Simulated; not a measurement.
Crystal: GaAs.

```
As Ga
1.0
    -2.47805    2.63170    1.48483
     2.47805   -2.63170    1.48483
     2.47805    2.63170   -1.48483
As Ga
1 1
Direct
  0.95242 0.95242 0.00000
  0.60206 0.10206 0.50000
```

Measurements of this composition are mostly on another form, of space group No. 216.

```yaml
Program: an electronic-structure code
Task: relaxation of cell and atoms
Functional: PBE
Potentials_or_basis: built-in PAW
Cutoff: "420 eV (not typed: the program's choice for these potentials)"
k_mesh: 10 × 10 × 10
Occupations: fermi-dirac, width 0.05 eV
Spin: no spin polarisation
```

At the start: volume 19.37 Å³/atom.

Problem. How do energy, volume and symmetry change on relaxing?

Solution. It ends after 9 steps and the volume is 19.28 Å³/atom (-0.4 %); space group I-4m2 (No. 119, to 0.05 Å).

The path:
```csv
step,energy change (eV),largest force (eV/Å),volume (Å³)
1,0.0000,0.0158,38.73
2,-0.0022,0.0419,38.71
3,-0.0024,0.0827,38.44
4,-0.0030,0.1030,38.84
5,-0.0118,0.0189,38.68
6,-0.0146,0.0057,38.33
7,-0.0149,0.0013,38.59
8,-0.0149,0.0004,38.56
9,-0.0149,0.0003,38.56
```

Final structure:
```cif
data_structure
_symmetry_space_group_name_H-M 'P 1'
_symmetry_Int_Tables_number 1
_cell_length_a 3.9220
_cell_length_b 3.9220
_cell_length_c 3.9220
_cell_angle_alpha 97.928
_cell_angle_beta 97.850
_cell_angle_gamma 136.510
_cell_volume 38.56
loop_
_atom_site_label
_atom_site_type_symbol
_atom_site_fract_x
_atom_site_fract_y
_atom_site_fract_z
_atom_site_occupancy
As1 As 0.90296 0.90296 0.00000 1
Ga1 Ga 0.65152 0.15152 0.50000 1
```

Caveat: the plane-wave basis is chosen anew once the cell has moved, so the energies of steps on either side of that aren't comparable.

Timing: the PBE cell relaxation behind this (2 atoms in its input) needed 73 s of wall time on 2 threads of Arm Neoverse V1, with a peak memory of 0.45 GiB. The command was `dft run input.yaml --threads 2 --pin off --max-ram 5632MiB --backend cpu --events-out ev --progress --plain --runs-dir out`. The host was shared with other jobs. The program was a development build.
